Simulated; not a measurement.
**Two-dimensional strain map in CuCl**

These are results of an electronic-structure code, DFT PBEsol, scalar-relativistic, plane waves, PAW, not measurements. Cutoff 420 eV, Γ-centred 12×12×12 k-points, Gaussian smearing of 0.05 eV. No spin polarisation. Energies are free energies at this smearing, counted from the undisturbed cell; pressure is positive in compression.

The starting cell (as given, not relaxed at this level; it stands at -3.8 GPa):

```
Cu Cl
1.0
     0.00000    2.71010    2.71010
     2.71010    0.00000    2.71010
     2.71010    2.71010    0.00000
Cu Cl
1 1
Direct
  0.00000 0.00000 0.00000
  0.75000 0.75000 0.75000
```

The cell is strained by p along both x and y and by q along z, fractional coordinates fixed. Points are written (p, q).

Energy above the undisturbed cell in meV/atom (a dash: not computed):

| p \ q | -0.080 | 0.000 | 0.080 |
| --- | --- | --- | --- |
| -0.080 | 119.2 | 18.6 | -4.3 |
| 0.000 | -14.4 | 0.0 | ? |
| 0.080 | ? | 135.3 | – |

Problem. Fill in the withheld energies.

Solution. (0.000, 0.080): 56.9; (0.080, -0.080): 66.5.

Cost: 8 of the runs behind this (PBEsol single point; inputs of 2 atoms) took 4 to 12 s of wall time each (median 10 s), on one thread (processor not recorded). The program was a development build.
